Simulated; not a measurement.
Here is a calculation.

File input.yaml:

```yaml
crystal:
  lattice:
    - [4.3615533019, -2.51777, 0.0]
    - [4.3615533019, 2.51777, 0.0]
    - [-2.9062744645, 0.0, 4.5838597777]
  atoms:
    - { symbol: Fe, position: [0.85527, 0.35527, 0.06581], spin: 3.0 }
    - { symbol: Fe, position: [0.64473, 0.14473, 0.43419], spin: -3.0 }
    - { symbol: Fe, position: [0.14473, 0.64473, 0.93419], spin: 3.0 }
    - { symbol: Fe, position: [0.35527, 0.85527, 0.56581], spin: -3.0 }
    - { symbol: O, position: [0.757, 0.945, 0.752] }
    - { symbol: O, position: [0.055, 0.243, 0.748] }
    - { symbol: O, position: [0.243, 0.055, 0.248] }
    - { symbol: O, position: [0.945, 0.757, 0.252] }
    - { symbol: O, position: [0.441, 0.559, 0.75] }
    - { symbol: O, position: [0.559, 0.441, 0.25] }
hamiltonian:
  xc: pbesol
  pseudopotentials: { kind: paw }
magnetization:
  spin_polarized: true
kpoints:
  mp_grid: { grid: [7, 7, 6] }
scf:
  occupations: { method: fermi_dirac, width: 0.05 }
output:
  forces: true
  stress: true
  eigenvalues: true
```

Potentials or basis: built-in PAW.

The run is started by

```bash
$ dft run input.yaml --threads 4 --pin off --max-ram 11264MiB --backend cpu --events-out ev --progress --plain --runs-dir out
```

Estimate the net moment.

0.00 μB per cell.

What does it give for the band gap on the k mesh?

0.51 eV, indirect (least direct gap 0.53 eV).

Forces on the atoms (eV/Å):
```
Fe   0.123  0.046  0.162
Fe  -0.123  0.046 -0.162
Fe  -0.123 -0.046 -0.162
Fe   0.123 -0.046  0.162
O   -0.550  0.144 -0.268
O    0.550  0.144  0.268
O    0.550 -0.144  0.268
O   -0.550 -0.144 -0.268
O    0.000  0.025  0.000
O    0.000 -0.025  0.000
```

Caveat: odd divisions of the mesh miss points on the zone boundary, where band edges often lie, so the gap on the mesh can be too wide; the PAW data sets come from PBE, with cores solved anew for the run's functional, which leaves a small shift of forces and pressure. A k mesh can miss the band edges.

Cost: the PBEsol single point behind this (10 atoms in its input) took 52 s of wall time on 4 threads of Arm Neoverse V2, with a peak memory of 1.5 GiB. The host was shared, so the time is rough. The program was a development build.
